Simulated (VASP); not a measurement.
# EuO (Fm-3m) in VASP: a series of runs

The runs below take EuO through single point, with PBEsol, PBE.

Program: VASP 6.6.1. These are calculated values, not measurements. Logs are shortened: lines on timing, memory, paths and dates and some standing lists are left out, and cuts for length are marked.

### Step 1. The cell of the first run

Symmetry: Fm-3m, No. 225, cubic system. The conventional cell has a = 5.144 Å, b = 5.144 Å, c = 5.144 Å, α = 90.00°, β = 90.00°, γ = 90.00°. Within 3.4 Å of Eu (site symmetry m-3m) lie 6 O at 2.57 Å. Within 3.4 Å of O (site symmetry m-3m) lie 6 Eu at 2.57 Å.

### Step 2. Single point, PBEsol, collinear spin, ferromagnetic start

Input file INCAR:

```
PREC     = Accurate       # precision mode
ENCUT    = 520            # plane-wave cutoff, eV
EDIFF    = 1E-6           # SCF threshold, eV
ISMEAR   = -1             # smearing method
SIGMA    = 0.05           # smearing width, eV
LREAL    = F              # projectors in reciprocal space
LASPH    = T              # aspherical terms in the spheres
NELM     = 150            # most SCF steps
ALGO     = Normal         # electronic algorithm
ISIF     = 2              # what is computed and relaxed
LWAVE    = F              # write WAVECAR
LCHARG   = T              # write CHGCAR
ISPIN    = 2              # spin polarisation
MAGMOM   = 7 7 0 0        # initial moments
LORBIT   = 11             # projections on sites
LMAXMIX  = 6              # l up to which the mixer works
GGA      = PS             # functional
LELF     = T              # ELF
LVHAR    = T            
NBANDS   = 35             # bands
```

Input file KPOINTS:

```
Automatic mesh
0
Gamma
  7 7 5
```

Input file POSCAR:

```
EuO
1.0
    0.0000000000     -2.5719500000     -2.5719500000
    0.0000000000      2.5719500000     -2.5719500000
    5.1439000000      0.0000000000      0.0000000000
Eu O
2 2
Direct
    0.5000000000      0.5000000000      0.5000000000
    0.0000000000      0.0000000000      0.0000000000
    0.5000000000      0.5000000000      0.0000000000
    0.0000000000      0.0000000000      0.5000000000
```

Potentials or basis: VASP PAW PBE potentials, release 64 (Eu, O).

On the command line:

```console
$ cat potpaw_PBE.64/Eu/POTCAR potpaw_PBE.64/O/POTCAR > POTCAR
$ mpirun -np 1 vasp_std > vasp.out
```

OUTCAR:

```text
PREC = Accurate
   ENCUT = 520
   EDIFF = 1E-6
   ISMEAR = -1
   LREAL = F
   LASPH = T
   NELM = 150
   ISIF = 2
   ISPIN = 2
   LORBIT = 11
   GGA = PS

 ion  position               nearest neighbor table
   1  0.500  0.500  0.500-   3 2.57   4 2.57   3 2.57   4 2.57   4 2.57   4 2.57
   2  0.000  0.000  0.000-   3 2.57   4 2.57   4 2.57   3 2.57   3 2.57   3 2.57
   3  0.500  0.500  0.000-   1 2.57   2 2.57   1 2.57   2 2.57   2 2.57   2 2.57
   4  0.000  0.000  0.500-   1 2.57   2 2.57   2 2.57   1 2.57   1 2.57   1 2.57

  LATTYP: Found a simple tetragonal cell.
 ALAT       =     3.6372865717
 C/A-ratio  =     1.4142135624

  Lattice vectors:

 A1 = (   0.0000000000,  -2.5719500000,  -2.5719500000)
 A2 = (   0.0000000000,   2.5719500000,  -2.5719500000)
 A3 = (   5.1439000000,   0.0000000000,   0.0000000000)

Analysis of symmetry for initial positions (statically):
=====================================================================
 Subroutine PRICEL returns following result:

  LATTYP: Found a face centered cubic cell.
 ALAT       =     5.1439000000

  Lattice vectors:

 A1 = (  -2.5719500000,   0.0000000000,   2.5719500000)
 A2 = (  -2.5719500000,  -2.5719500000,   0.0000000000)
 A3 = (  -0.0000000000,  -2.5719500000,   2.5719500000)

   2 primitive cells build up your supercell.

 Routine SETGRP: Setting up the symmetry group for a
 simple tetragonal supercell.

 Subroutine GETGRP returns: Found 16 space group operations
 (whereof 16 operations were pure point group operations)
 out of a pool of 16 trial point group operations.

The static configuration has the point symmetry D_4h.

Analysis of symmetry for dynamics (positions and initial velocities):
=====================================================================
 Subroutine PRICEL returns following result:

  LATTYP: Found a face centered cubic cell.
 ALAT       =     5.1439000000

  Lattice vectors:

 A1 = (  -2.5719500000,   0.0000000000,   2.5719500000)
 A2 = (  -2.5719500000,  -2.5719500000,   0.0000000000)
 A3 = (  -0.0000000000,  -2.5719500000,   2.5719500000)

   2 primitive cells build up your supercell.

 Routine SETGRP: Setting up the symmetry group for a
 simple tetragonal supercell.

 Subroutine GETGRP returns: Found 16 space group operations
 (whereof 16 operations were pure point group operations)
 out of a pool of 16 trial point group operations.

The dynamic configuration has the point symmetry D_4h.

Analysis of structural, dynamic, and magnetic symmetry:
=====================================================================
 Subroutine PRICEL returns following result:

  LATTYP: Found a face centered cubic cell.
 ALAT       =     5.1439000000

  Lattice vectors:

 A1 = (  -2.5719500000,   0.0000000000,   2.5719500000)
 A2 = (  -2.5719500000,  -2.5719500000,   0.0000000000)
 A3 = (  -0.0000000000,  -2.5719500000,   2.5719500000)

   2 primitive cells build up your supercell.

 Routine SETGRP: Setting up the symmetry group for a
 simple tetragonal supercell.

 Subroutine GETGRP returns: Found 16 space group operations
 (whereof 16 operations were pure point group operations)
 out of a pool of 16 trial point group operations.

The overall configuration has the point symmetry D_4h.

 Subroutine INISYM returns: Found 16 space group operations
 (whereof 16 operations are pure point group operations),
 and found     2 'primitive' translations

----------------------------------------------------------------------------------------

                                     Primitive cell

  volume of cell :      34.0265

  direct lattice vectors                    reciprocal lattice vectors
    -2.571950000  0.000000000  2.571950000    -0.194405023  0.194405023  0.194405023
    -2.571950000 -2.571950000  0.000000000    -0.194405023 -0.194405023 -0.194405023
    -0.000000000 -2.571950000  2.571950000     0.194405023 -0.194405023  0.194405023

  length of vectors
     3.637286572  3.637286572  3.637286572     0.336719378  0.336719378  0.336719378

  position of ions in fractional coordinates (direct lattice)
     0.000000000  0.000000000  1.000000000
     0.500000000  0.500000000  0.500000000

  ion indices of the primitive-cell ions
   primitive index   ion index
                 1           1
                 2           3

----------------------------------------------------------------------------------------

 KPOINTS: Automatic mesh

Automatic generation of k-mesh.
 Grid dimensions read from file:
 generate k-points for:    7    7    5

 Generating k-lattice:

  Cartesian coordinates                     Fractional coordinates (reciprocal lattice)
     0.000000000 -0.027772146 -0.027772146     0.142857143  0.000000000  0.000000000
     0.000000000  0.027772146 -0.027772146     0.000000000  0.142857143  0.000000000
     0.038881005  0.000000000  0.000000000     0.000000000  0.000000000  0.200000000

  Length of vectors
     0.039275746  0.039275746  0.038881005

  Shift w.r.t. Gamma in fractional coordinates (k-lattice)
     0.000000000  0.000000000  0.000000000

 Subroutine IBZKPT returns following result:
 ===========================================

 Found     30 irreducible k-points:

 Following reciprocal coordinates:
            Coordinates               Weight
  0.000000  0.000000  0.000000      1.000000
  0.142857  0.000000  0.000000      4.000000
  0.285714  0.000000  0.000000      4.000000
  0.428571  0.000000  0.000000      4.000000
  0.142857  0.142857  0.000000      4.000000
  0.285714  0.142857  0.000000      8.000000
[... 16 lines left out ...]
  0.285714  0.000000  0.400000      8.000000
  0.428571  0.000000  0.400000      8.000000
 [... further k-points ...]
   k-points           NKPTS =     30   k-points in BZ     NKDIM =     30   number of bands    NBANDS=     35
   number of dos      NEDOS =    301   number of ions     NIONS =      4
   total plane-waves  NPLWV =  31360
   dimension x,y,z NGX =    28 NGY =   28 NGZ =   40
   dimension x,y,z NGXF=    56 NGYF=   56 NGZF=   80
   ions per type =               2   2
   NGX,Y,Z   is equivalent  to a cutoff of  12.80, 12.80, 12.93 a.u.
   NGXF,Y,Z  is equivalent  to a cutoff of  25.60, 25.60, 25.86 a.u.
 SYSTEM =  unknown system
   PREC   = accura    normal or accurate (medium, high low for compatibility)
   ISTART =      0    job   : 0-new  1-cont  2-samecut
   ICHARG =      2    charge: 1-file 2-atom 10-const
   ISPIN  =      2    spin polarized calculation?
   LNONCOLLINEAR =      F non collinear calculations
   LSORBIT =      F    spin-orbit coupling
   LASPH  =      T    aspherical Exc in radial PAW
   ENCUT  =  520.0 eV  38.22 Ry    6.18 a.u.   6.76  6.76  9.56*2*pi/ulx,y,z
   NELM   =    150;   NELMIN=  2; NELMDL= -5     # of ELM steps
   EDIFF  = 0.1E-05   stopping-criterion for ELM
   LREAL  =      F    real-space projection
   EDIFFG = 0.1E-04   stopping-criterion for IOM
   NSW    =      0    number of steps for IOM
   IBRION =     -1    ionic relax: 0-MD 1-quasi-New 2-CG
   NFREE  =      0    steps in history (QN), initial steepest desc. (CG)
   ISIF   =      2    stress and relaxation
   ISYM   =      2    0-nonsym 1-usesym 2-fastsym
   POTIM  = 0.5000    time-step for ionic-motion
   TEBEG  =    0.0;   TEEND  =   0.0 temperature during run
   PSTRESS=    0.0 pullay stress
   NELECT =      46.0000    total number of electrons
   NUPDOWN=      -1.0000    fix difference up-down
   EMIN   =  10.00;   EMAX   =-10.00  energy-range for DOS
   EFERMI =   0.00;   METHOD = LEGACY
   ISMEAR =    -1;   SIGMA  =   0.05  broadening in eV -4-tet -1-fermi 0-gaus
   EFERMI_NEDOS =   21; number of points for ismear=-14 and -15
   IALGO  =     38    algorithm
   IMIX   =      4    mixing-type and parameters
     AMIX     =   0.40;   BMIX     =  1.00
     AMIX_MAG =   1.60;   BMIX_MAG =  1.00
  volume/ion in A,a.u.               =      17.01       114.81
  Fermi-wavevector in a.u.,A,eV,Ry     =   1.436740  2.715045 28.085452  2.064223
  Thomas-Fermi vector in A             =   2.555895
   LORBIT       =     11    0 simple, 1 ext, 2 COOP (PROOUT), +10 PAW based schemes
   GGA     = PS    functional components
   LHFCALC =     F    Hartree Fock is set to
   AEXX    =    0.0000 exact exchange contribution
   IVDW    =     0    specifies the selected vdW correction
   LEPSILON=     F    determine dielectric tensor
   LRPA    =     F    only Hartree local field effects (RPA)
 spin polarized calculation
  energy-cutoff  :      520.00
  volume of cell :       68.05
 maximum number of plane-waves:      1875
 NGX is ok and might be reduce to    28
   NGX = 13   NGY = 13   NGZ = 19

 number of electron      46.0000010 magnetization      13.9144021

 Free energy of the ion-electron system (eV)
  ---------------------------------------------------
  ext. energy  EPLUGINS =         0.00000000
  ---------------------------------------------------
  free energy    TOTEN  =       -45.36629295 eV

  energy without entropy =      -45.34218884  energy(sigma->0) =      -45.35424089

 E-fermi :   4.5416     XC(G=0): -11.1096

 val. band max:        4.5381978968   @ k =   0.2857   0.2857   0.0000
 cond. band min:       4.5463470633   @ k =   0.4286   0.4286   0.0000
 fundamental gap:      0.0081491665
 Fermi energy:         4.5415998283

 spin component 1

 k-point     1 :       0.0000    0.0000    0.0000
  band No.  band energies     occupation
      1     -36.9817      1.00000
      2     -36.8595      1.00000
      3     -16.2732      1.00000
      4     -15.7207      1.00000
      5     -15.7207      1.00000
      6     -15.3737      1.00000
[... 27 lines left out ...]
     34       6.0819      0.00000
     35       6.0819      0.00000
[... 843 lines left out ...]
      5     -15.5142      1.00000
      6     -15.4797      1.00000
[... 27 lines left out ...]
     34       8.5808      0.00000
     35       8.6474      0.00000

 [... further k-points ...]

 spin component 2

 k-point     1 :       0.0000    0.0000    0.0000
  band No.  band energies     occupation
      1     -33.9610      1.00000
      2     -33.8042      1.00000
      3     -14.1984      1.00000
      4     -14.1785      1.00000
      5     -14.1666      1.00000
      6     -13.4984      1.00000
[... 27 lines left out ...]
     34       9.1243      0.00000
     35       9.1247      0.00000
[... 843 lines left out ...]
      5     -13.2342      1.00000
      6     -13.1897      1.00000
[... 27 lines left out ...]
     34       9.8242      0.00000
     35       9.8339      0.00000

 [... further k-points ...]

------------------------ aborting loop because EDIFF is reached ----------------------------------------

  FORCE on cell =-STRESS in cart. coord.  units (eV):
  Direction    XX          YY          ZZ          XY          YZ          ZX
  --------------------------------------------------------------------------------------
  -------------------------------------------------------------------------------------
  Total       -4.0541755     -4.0494176     -4.0494176      0.0000000      0.0000000     -0.0000000
  in kB      -95.4477225    -95.3357084    -95.3357084      0.0000000      0.0000000     -0.0000000
  external PRESSURE =     -95.3730464 kB  Pullay stress =       0.0000000 kB

 VOLUME and BASIS-vectors are now :
 -----------------------------------------------------------------------------
  energy-cutoff  :      520.00
  volume of cell :       68.05
      direct lattice vectors                 reciprocal lattice vectors
     0.000000000 -2.571950000 -2.571950000     0.000000000 -0.194405023 -0.194405023
     0.000000000  2.571950000 -2.571950000     0.000000000  0.194405023 -0.194405023
     5.143900000  0.000000000  0.000000000     0.194405023  0.000000000  0.000000000

 POSITION                                       TOTAL-FORCE (eV/Angst)
 -----------------------------------------------------------------------------------
      2.57195      0.00000     -2.57195        -0.000000     -0.000000     -0.000000
      0.00000      0.00000      0.00000         0.000000      0.000000      0.000000
      0.00000      0.00000     -2.57195         0.000000      0.000000     -0.000000
      2.57195      0.00000      0.00000         0.000000      0.000000      0.000000
 -----------------------------------------------------------------------------------
    total drift:                                0.000000      0.000000     -0.000000

  FREE ENERGIE OF THE ION-ELECTRON SYSTEM (eV)
  ---------------------------------------------------
  free  energy   TOTEN  =       -45.3662929510 eV

  energy  without entropy=      -45.3421888365  energy(sigma->0) =      -45.35424089

 total charge

# of ion       s       p       d       f       tot
--------------------------------------------------
    1        2.027   5.730   0.398   6.599  14.754
    2        2.027   5.730   0.398   6.599  14.754
    3        1.550   3.368   0.000   0.000   4.918
    4        1.550   3.368   0.000   0.000   4.918
--------------------------------------------------
tot          7.153  18.198   0.796  13.199  39.345

 magnetization (x)

# of ion       s       p       d       f       tot
--------------------------------------------------
    1       -0.009  -0.094   0.142   6.548   6.586
    2       -0.009  -0.094   0.142   6.548   6.586
    3       -0.004  -0.096   0.000   0.000  -0.100
    4       -0.004  -0.096   0.000   0.000  -0.100
--------------------------------------------------
tot         -0.027  -0.380   0.284  13.095  12.973
```

Run time: 7.1 min. Hardware: 1 thread of Intel Xeon 8259CL, shared host; peak memory 0.28 GiB.

What came out:

```
Free energy                                           : -45.3663 eV
Pressure                                              : -9.5 GPa
Net moment                                            : 13.91 μB per cell
Site moments                                          : Eu +6.59; O -0.10 μB
Valence electrons inside the program's atomic spheres : Eu 14.75; O 4.92
```

Levels at points of the mesh, in eV from the Fermi level:
Spin up:
| k point | band 26 | band 27 | band 28 | band 29 | band 30 | band 31 | band 32 | band 33 | band 34 | band 35 |
| --- | --- | --- | --- | --- | --- | --- | --- | --- | --- | --- |
| (0.00, 0.00, 0.00) | -0.27 | -0.27 | -0.08 | -0.08 | 0.02 | 0.02 | 0.02 | 1.54 | 1.54 | 1.54 |
Spin down:
```
           k point  band 12  band 13  band 14  band 15  band 16  band 17  band 18  band 19  band 20  band 21
(0.00, 0.00, 0.00)    -3.82    -3.82    -3.82    -3.77    -3.77    -0.34     0.51     2.65     2.65     2.65
```

Caveat: the cell stands under tension; the PAW data sets were made with another functional, which shifts forces and pressure a little; spin-orbit coupling is left out, which moves the levels of the heavy elements; semilocal functionals describe open f shells poorly, which spoils levels, moments and volumes. With open d or f shells a metallic result of PBEsol can be an artefact of self-interaction; +U or a hybrid may open a gap.

(Part 1 of 2 ends here.)
